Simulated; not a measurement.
# LiH (Fm-3m): a series of runs

One crystal, LiH, is run at these levels: PBEsol; tasks: relaxation of cell and atoms.

All numbers are computed with an electronic-structure code; they aren't measurements. Logs are shortened: lines on timing, memory, paths and dates and some standing lists are left out, and cuts for length are marked.

## (1) The structure

The structure is cubic, space group Fm-3m (No. 225). The conventional cell has a = 4.074 Å, b = 4.074 Å, c = 4.074 Å, α = 90.00°, β = 90.00°, γ = 90.00°. Li (site symmetry m-3m) is surrounded by 6 H at 2.04 Å. H (site symmetry m-3m) has 6 Li at 2.04 Å as nearest neighbours.

## (2) Relaxation of cell and atoms, PBEsol

input.yaml

```yaml
crystal:
  lattice:
    - [0.0, 2.03675, 2.03675]
    - [2.03675, 0.0, 2.03675]
    - [2.03675, 2.03675, 0.0]
  atoms:
    - { symbol: Li, position: [0.0, 0.0, 0.0] }
    - { symbol: H, position: [0.5, 0.5, 0.5] }
kpoints:
  mp_grid: { grid: [11, 11, 11] }
scf:
  occupations: { method: fermi_dirac, width: 0.05 }
hamiltonian:
  xc: pbesol
  pseudopotentials: { kind: all_electron, lapw: { basis_error: 0.001 } }
output:
  forces: true
  stress: true
relax:
  f_tol: 0.005
  max_steps: 60
  cell: {}
```

Potentials or basis: all-electron LAPW, scalar-relativistic.

Launch:

```
dft run input.yaml --threads 1 --pin off --max-ram 3072MiB --backend cpu --events-out ev --progress --plain --runs-dir out
```

Log:

```text
Warning: RAYON_NUM_THREADS=1 ignored (pool sized by the plan → 1); use --threads N
The last accepted step is kept in <dir> (removed where the run ends without a failure and the disk answers)
LAPW: plane waves up to 6.951 Å⁻¹, error target 1.0e-3 eV per atom; small_component_spin mean_spin; H in spheres of 0.906 Å, 1 of its electrons in bands, Dirac shells []; Li in spheres of 1.070 Å, 3 of its electrons in bands, Dirac shells [] (how accurate: hamiltonian.pseudopotentials.lapw.basis_error, Limitations)
Engine: dft, aarch64-unknown-linux-gnu
Pseudopotentials: kind: all_electron
Pseudopotential: Li, LAPW, valence charge 3, lapw/all_electron/scalar/gaussian/Li, Koelling and Harmon's equation, gaussian nucleus
Pseudopotential: H, LAPW, valence charge 1, lapw/all_electron/scalar/gaussian/H, Koelling and Harmon's equation, gaussian nucleus
Functional definition: PBEsol
  exchange = pbesol_x
  correlation = pbesol_c
Crystal: 2 atoms, lattice volume = 16.898 Å³
Basis set: ecut = 184.10355802795164 eV, 113 PW (Γ), exchange–correlation at level 2
Bands: 6, of which v1, the nominal top of the filled ones, is band 2 counted from 1 (1 counted from 0)
Symmetry: 48 space group operations
Space group: Fm-3m (ITA 225), of the structure as read, at distance tolerance 2.6e-5 Å
k-points: 56 of 1331
Non-local potential: Li, projectors of the file, none
Non-local potential: H, projectors of the file, none
Initial density: superposition of atomic densities (chi_scale 0.1, normalization cell, long waves kept (reshape's long-wave potential 0.00 eV rms))
Initial wavefunctions: plane waves of lowest kinetic energy (no species holds an atomic orbital)
Functional: x = pbesol(κ = 0.804, μ = 0.12345679012345678), c = pbesol(β = 0.046)
iter 1 solved again at ethr=8.79e-3 eV; its pass at ethr=1.00e-1 eV (dr2=3.52e-1 eV) is discarded
SCF iter   1: F=—  HF=-219.722992 eV  |F-HF|=—  |Δ(HF+E_count)|=         —  Δρ=4.44e-2  dr2=3.51e-1  ethr=8.79e-3  ⟨swp⟩=2.0  Hψ=2631  notcnv=0
preconditioner: auto → none  [insulator: Δε(μ)=3.811 eV  Ē_g=14.151 eV  σ=0.050 eV  W_gap=1.00  n_scr=0 (ndim 8)  ℏωp=12.8 eV  f_vac=0.000  D(μ)=0.00/eV (n_scr^D=0)  ε∞_Penn≈1.8]
SCF iter   2: F=—  HF=-219.516751 eV  |F-HF|=—  |Δ(HF+E_count)|=   2.06e-1  Δρ=1.47e-2  dr2=3.90e-2  ethr=8.79e-3  ⟨swp⟩=2.0  Hψ=1008  notcnv=0
iter 3 solved again at ethr=2.36e-6 eV; its pass at ethr=9.75e-4 eV (dr2=9.43e-5 eV) is discarded
SCF iter   3: F=—  HF=-219.497726 eV  |F-HF|=—  |Δ(HF+E_count)|=   1.90e-2  Δρ=8.24e-4  dr2=9.42e-5  ethr=2.36e-6  ⟨swp⟩=2.0  Hψ=1685  notcnv=0
SCF iter   4: F=—  HF=-219.497937 eV  |F-HF|=—  |Δ(HF+E_count)|=         —  Δρ=8.79e-5  dr2=1.40e-6  ethr=2.35e-6  ⟨swp⟩=2.0  Hψ=784  notcnv=0
the basis was enlarged: its passes take 43.2 KiB over the memory plan, 1 of 1 planned eigensolver slots
SCF iter   5: F=-219.497937 eV  HF=-219.497937 eV  |F-HF|=1.50e-8  |Δ(HF+E_count)|=   4.22e-7  Δρ=2.54e-6  dr2=1.03e-9  ethr=3.50e-8  ⟨swp⟩=2.0  Hψ=785  notcnv=0
SCF 1 converged in 5 iterations: F = -219.497937 eV  dr2 = 1.03e-9
relax step   1: F+E_penalty+E_count = -219.49793690 eV  Δ(F+E_penalty+E_count) = +0.000e0 eV  max|allowed force component| = 8.053e-31 eV/Å  Δτ_max = 0.0000 Å  P = -2.326 GPa  Ω = 16.898 Å³  (5 SCF iters, accepted)
Crystal: 2 atoms, lattice volume = 16.034 Å³
Basis set: ecut = 190.66001317571596 eV, 113 PW (Γ), exchange–correlation at level 2
Initial density: handed on by an earlier stage of this run
Initial wavefunctions: those handed on with the density
iter 1 solved again at ethr=2.25e-7 eV; its pass at ethr=1.00e-1 eV (dr2=9.01e-6 eV) is discarded
SCF iter   1: F=—  HF=-219.506152 eV  |F-HF|=—  |Δ(HF+E_count)|=         —  Δρ=2.41e-4  dr2=9.45e-6  ethr=2.25e-7  ⟨swp⟩=4.7  Hψ=2402  notcnv=0
preconditioner: auto → none  [insulator: Δε(μ)=2.949 eV  Ē_g=14.070 eV  σ=0.050 eV  W_gap=1.00  n_scr=0 (ndim 8)  ℏωp=13.1 eV  f_vac=0.000  D(μ)=0.00/eV (n_scr^D=0)  ε∞_Penn≈1.9]
SCF iter   2: F=—  HF=-219.506144 eV  |F-HF|=—  |Δ(HF+E_count)|=   7.58e-6  Δρ=1.00e-4  dr2=1.49e-6  ethr=2.25e-7  ⟨swp⟩=2.0  Hψ=784  notcnv=0
iter 3 solved again at ethr=6.06e-10 eV; its pass at ethr=3.72e-8 eV (dr2=2.42e-8 eV) is discarded
SCF iter   3: F=-219.506144 eV  HF=-219.506144 eV  |F-HF|=1.02e-8  |Δ(HF+E_count)|=   5.25e-7  Δρ=1.41e-5  dr2=2.42e-8  ethr=6.06e-10  ⟨swp⟩=2.0  Hψ=1456  notcnv=0
SCF 2 converged in 3 iterations: F = -219.506144 eV  dr2 = 2.42e-8
relax step   2: F+E_penalty+E_count = -219.50614380 eV  Δ(F+E_penalty+E_count) = -8.207e-3 eV  max|allowed force component| = 4.437e-31 eV/Å  Δτ_max = 0.0000 Å  P = -0.651 GPa  Ω = 16.034 Å³  (3 SCF iters, accepted)
Crystal: 2 atoms, lattice volume = 15.722 Å³
Basis set: ecut = 193.17736184512057 eV, 113 PW (Γ), exchange–correlation at level 2
iter 1 solved again at ethr=4.69e-8 eV; its pass at ethr=1.00e-1 eV (dr2=1.87e-6 eV) is discarded
SCF iter   1: F=—  HF=-219.506735 eV  |F-HF|=—  |Δ(HF+E_count)|=         —  Δρ=1.12e-4  dr2=1.94e-6  ethr=4.69e-8  ⟨swp⟩=4.4  Hψ=2350  notcnv=0
preconditioner: auto → none  [insulator: Δε(μ)=2.933 eV  Ē_g=14.239 eV  σ=0.050 eV  W_gap=1.00  n_scr=0 (ndim 8)  ℏωp=13.2 eV  f_vac=0.000  D(μ)=0.00/eV (n_scr^D=0)  ε∞_Penn≈1.9]
SCF iter   2: F=—  HF=-219.506732 eV  |F-HF|=—  |Δ(HF+E_count)|=   2.39e-6  Δρ=4.81e-5  dr2=3.29e-7  ethr=4.69e-8  ⟨swp⟩=2.0  Hψ=784  notcnv=0
iter 3 solved again at ethr=1.04e-10 eV; its pass at ethr=8.22e-9 eV (dr2=4.16e-9 eV) is discarded
SCF iter   3: F=-219.506732 eV  HF=-219.506732 eV  |F-HF|=1.95e-9  |Δ(HF+E_count)|=   6.61e-8  Δρ=5.90e-6  dr2=4.16e-9  ethr=1.04e-10  ⟨swp⟩=2.0  Hψ=1456  notcnv=0
SCF 3 converged in 3 iterations: F = -219.506732 eV  dr2 = 4.16e-9
relax step   3: F+E_penalty+E_count = -219.50673213 eV  Δ(F+E_penalty+E_count) = -5.883e-4 eV  max|allowed force component| = 9.039e-32 eV/Å  Δτ_max = 0.0000 Å  P = +0.058 GPa  Ω = 15.722 Å³  (3 SCF iters, accepted)
Crystal: 2 atoms, lattice volume = 15.747 Å³
Basis set: ecut = 192.97127684336365 eV, 113 PW (Γ), exchange–correlation at level 2
iter 1 solved again at ethr=3.55e-10 eV; its pass at ethr=1.00e-1 eV (dr2=1.42e-8 eV) is discarded
SCF iter   1: F=—  HF=-219.506738 eV  |F-HF|=—  |Δ(HF+E_count)|=         —  Δρ=8.82e-6  dr2=1.27e-8  ethr=3.55e-10  ⟨swp⟩=5.1  Hψ=2326  notcnv=0
preconditioner: auto → none  [insulator: Δε(μ)=2.932 eV  Ē_g=14.224 eV  σ=0.050 eV  W_gap=1.00  n_scr=0 (ndim 8)  ℏωp=13.2 eV  f_vac=0.000  D(μ)=0.00/eV (n_scr^D=0)  ε∞_Penn≈1.9]
SCF iter   2: F=-219.506737 eV  HF=-219.506737 eV  |F-HF|=1.63e-9  |Δ(HF+E_count)|=   1.34e-6  Δρ=2.89e-6  dr2=1.39e-9  ethr=3.17e-10  ⟨swp⟩=3.0  Hψ=840  notcnv=0
SCF 4 converged in 2 iterations: F = -219.506737 eV  dr2 = 1.39e-9
relax step   4: F+E_penalty+E_count = -219.50673658 eV  Δ(F+E_penalty+E_count) = -4.451e-6 eV  max|allowed force component| = 6.574e-32 eV/Å  Δτ_max = 0.0000 Å  P = -0.001 GPa  Ω = 15.747 Å³  (2 SCF iters, accepted)
iter 1 solved again at ethr=3.41e-11 eV; its pass at ethr=1.00e-1 eV (dr2=1.37e-9 eV) is discarded
SCF iter   1: F=—  HF=-219.506738 eV  |F-HF|=—  |Δ(HF+E_count)|=         —  Δρ=2.85e-6  dr2=1.36e-9  ethr=3.41e-11  ⟨swp⟩=3.0  Hψ=1876  notcnv=0
SCF iter   2: F=-219.506736 eV  HF=-219.506736 eV  |F-HF|=1.86e-10  |Δ(HF+E_count)|=   1.33e-6  Δρ=1.01e-6  dr2=1.73e-10  ethr=3.39e-11  ⟨swp⟩=3.0  Hψ=840  notcnv=0
SCF 5 converged in 2 iterations: F = -219.506736 eV  dr2 = 1.73e-10
relax step   5: F+E_penalty+E_count = -219.50673625 eV  Δ(F+E_penalty+E_count) = +3.312e-7 eV  max|allowed force component| = 6.779e-32 eV/Å  Δτ_max = 0.0000 Å  P = -0.001 GPa  Ω = 15.747 Å³  stress off target by 1.25e-3 GPa  SCF on the basis re-selected at this cell (its energy is not comparable with the rows above)  (2 SCF iters)
basis re-selected at this cell: Δ(F+E_penalty+E_count) = +3.312e-7 eV, ΔP = -0.000 GPa vs the last step (what re-selecting the basis moved, after the strain that the cell walked since its last selection, with what the two solves' SCF thresholds leave and, on support functions, any second-order correction that the steps lacked; it is no measure of the basis error at this ecutwfc). This SCF's stress stands 1.25e-3 GPa from its target on what of the cell is left free (relax.cell.stress_tol is 5.00e-2 GPa) and its largest allowed force component is 6.78e-32 eV/Å (relax.f_tol is 5.00e-3 eV/Å): within both
SCF converged after 2 iterations
Free energy (F): -219.506736 eV
Harris-Foulkes:  -219.506736 eV  (|F-HF|=1.86e-10)
Internal energy: -219.506736 eV  (E = F + TS)
E sigma→0 (E₀):  -219.506736 eV
Fermi energy:    2.190022 eV
--- Per-component energies (eV) ---
  E_band       = -89.171331
  E_kinetic    = 216.888588
  E_xc         = -59.219228
  E_electrostatic = -377.176096  (all electrons and nuclei)
  E_smearing   = -0.000000  (= −TS)
  E_closure    = 0.000000  (closes the sum)
  E_atoms      = -213.275044  (free atoms, spherical and without spin; not in F)
  Σ components = -219.506736   (vs F -219.506736, Δ=0.00e0)
  Basis errors (estimates in eV, not in F): energy 3.1e-4 per atom: plane waves 3.0e-4 (1.7e-4 summed), levels above the bands 2.0e-110, relativity 5.5e-10, radial functions 1.1e-5, core shells 0.0e0; eigenvalues (radial functions only) 3.8e-4; not estimated: angular momenta, meshes, grids; target (lapw.basis_error) 1.0e-3; muffin-tin radii H 0.885 Å, Li 1.045 Å
--- Forces (eV/Å), atoms counted from 1 ---
  atom   1  Li    -0.00000000     0.00000000    -0.00000000
  atom   2  H      0.00000000     0.00000000     0.00000000
  max |Σ_I F_I| component: 9.45e-32 eV/Å
--- Stress (GPa, compression-positive) ---
       -0.001250       0.000000       0.000000
        0.000000      -0.001250       0.000000
        0.000000       0.000000      -0.001250
  P = ⅓ Tr σ = -0.0013 GPa (-0.013 kbar)
--- Relaxed structure (4 steps of the walk, 4 accepted, 1 SCFs on fresh bases) ---
  F+E_penalty+E_count = -219.50673625 eV   max|allowed force component| = 6.779e-32 eV/Å   (the final SCF, on the basis selected at the relaxed cell)
  cell:  # Å, volume = 15.7470 Å³
    - [2.5476860164477946e-33, 1.9894016814598725, 1.9894016814598725]
    - [1.9894016814598725, 1.528611609868677e-33, 1.9894016814598725]
    - [1.9894016814598725, 1.9894016814598725, 7.133520846053825e-34]
  atoms:
    - { symbol: Li, position: [-6.934324909213092e-34, 1.1662273710949288e-33, 7.249521495995578e-34] }
    - { symbol: H, position: [0.5, 0.5, 0.5] }
```

It took 4.8 s on 1 thread of Arm Neoverse V1, shared host; peak memory 0.21 GiB.

Results:

```yaml
Free_energy: -219.5067 eV
Relaxed_volume: 7.87 Å³/atom
Relaxed_cell: a = 2.813 Å, b = 2.813 Å, c = 2.813 Å, α = 60.00°, β = 60.00°, γ = 60.00°
Space_group_after_relaxing_to_0.05_Å: Fm-3m (No. 225)
Energy_gained_by_relaxing: 4.4 meV/atom
Ionic_steps: 5
Pressure_after_relaxing: 0.0 GPa
Band_gap_on_the_k_mesh: 2.93 eV
```

Step by step:
```
step  energy change (eV)  largest force (eV/Å)  volume (Å³)
   1              0.0000                0.0000        16.90
   2             -0.0082                0.0000        16.03
   3             -0.0088                0.0000        15.72
   4             -0.0088                0.0000        15.75
   5             -0.0088                0.0000        15.75
```

Final structure:
```
Li H
1.0
     0.00000    1.98940    1.98940
     1.98940    0.00000    1.98940
     1.98940    1.98940    0.00000
Li H
1 1
Cartesian
  0.0000 0.0000 0.0000
  1.9894 1.9894 1.9894
```

Caveat: an odd mesh through Γ misses points on the zone boundary, where band edges often lie.

## (3) Relaxation of cell and atoms, PBEsol, target pressure 5 GPa, at which the enthalpy is minimised

input.yaml: that of step 2 with these lines changed.

```diff
@@ -21,2 +21,2 @@
   max_steps: 60
-  cell: {}
+  cell: { p_target: 5 }
```

Potentials or basis: all-electron LAPW, scalar-relativistic.

Launch:

```
dft run input.yaml --threads 1 --pin off --max-ram 3072MiB --backend cpu --events-out ev --progress --plain --runs-dir out
```

Log:

```text
Warning: RAYON_NUM_THREADS=1 ignored (pool sized by the plan → 1); use --threads N
[... 1 set-up line as earlier in the session ...]
LAPW: plane waves up to 6.951 Å⁻¹, error target 1.0e-3 eV per atom; small_component_spin mean_spin; H in spheres of 0.906 Å, 1 of its electrons in bands, Dirac shells []; Li in spheres of 1.070 Å, 3 of its electrons in bands, Dirac shells [] (how accurate: hamiltonian.pseudopotentials.lapw.basis_error, Limitations)
[... 7 set-up lines as earlier in the session ...]
Crystal: 2 atoms, lattice volume = 16.898 Å³
Basis set: ecut = 184.10355802795164 eV, 113 PW (Γ), exchange–correlation at level 2
Bands: 6, of which v1, the nominal top of the filled ones, is band 2 counted from 1 (1 counted from 0)
[... 2 set-up lines as earlier in the session ...]
k-points: 56 of 1331
[... 65 lines left out ...]
  E_smearing   = -0.000000  (= −TS)
  E_closure    = 0.000000  (closes the sum)
  E_atoms      = -213.275044  (free atoms, spherical and without spin; not in F)
  Σ components = -219.482850   (vs F -219.482850, Δ=0.00e0)
  Basis errors (estimates in eV, not in F): energy 3.3e-4 per atom: plane waves 3.2e-4 (1.8e-4 summed), levels above the bands 5.0e-117, relativity 6.5e-10, radial functions 9.8e-6, core shells 0.0e0; eigenvalues (radial functions only) 4.0e-4; not estimated: angular momenta, meshes, grids; target (lapw.basis_error) 1.0e-3; muffin-tin radii H 0.852 Å, Li 1.007 Å
--- Forces (eV/Å), atoms counted from 1 ---
  atom   1  Li    -0.00000000     0.00000000     0.00000000
  atom   2  H      0.00000000    -0.00000000     0.00000000
  max |Σ_I F_I| component: 5.26e-32 eV/Å
--- Stress (GPa, compression-positive) ---
        4.987889       0.000000       0.000000
        0.000000       4.987889       0.000000
        0.000000       0.000000       4.987889
  P = ⅓ Tr σ = 4.9879 GPa (49.879 kbar)
--- Relaxed structure (4 steps of the walk, 4 accepted, 1 SCFs on fresh bases) ---
  F+E_penalty+E_count = -219.48285044 eV   max|allowed force component| = 1.520e-31 eV/Å   (the final SCF, on the basis selected at the relaxed cell)
  cell:  # Å, volume = 14.0822 Å³
    - [-1.936241372500324e-33, 1.9166656891301979, 1.9166656891301979]
    - [1.9166656891301979, -2.2929174148030153e-33, 1.9166656891301979]
    - [1.9166656891301979, 1.9166656891301979, -4.585834829606031e-34]
  atoms:
    - { symbol: Li, position: [-1.5129436165555626e-33, 2.2694154248333526e-33, 1.2607863471296294e-33] }
    - { symbol: H, position: [0.5, 0.5, 0.5] }
```

Run time: 4.9 s. Hardware: 1 thread of Arm Neoverse V1, shared host; peak memory 0.21 GiB.

What came out:

```yaml
Free_energy: -219.4829 eV
Relaxed_volume: 7.04 Å³/atom
Relaxed_cell: a = 2.711 Å, b = 2.711 Å, c = 2.711 Å, α = 60.00°, β = 60.00°, γ = 60.00°
Space_group_after_relaxing_to_0.05_Å: Fm-3m (No. 225)
Energy_change_on_relaxing_the_enthalpy_is_what_falls: +7.5 meV/atom
Ionic_steps: 5
Pressure_after_relaxing: 5.0 GPa
Band_gap_on_the_k_mesh: 2.85 eV
```

Step by step:
| step | energy change (eV) | largest force (eV/Å) | volume (Å³) |
| --- | --- | --- | --- |
| 1 | 0.0000 | 0.0000 | 16.90 |
| 2 | 0.0031 | 0.0000 | 14.55 |
| 3 | 0.0183 | 0.0000 | 13.98 |
| 4 | 0.0151 | 0.0000 | 14.08 |
| 5 | 0.0151 | 0.0000 | 14.08 |

Final structure:
```
CELL_PARAMETERS angstrom
0.00000 1.91667 1.91667
1.91667 0.00000 1.91667
1.91667 1.91667 0.00000
ATOMIC_POSITIONS crystal
Li 0.00000 0.00000 0.00000
H 0.50000 0.50000 0.50000
```

Caveat: the volume moved by over 15 %; an odd mesh through Γ misses points on the zone boundary, where band edges often lie.

(Continued in part 2 of 2.)
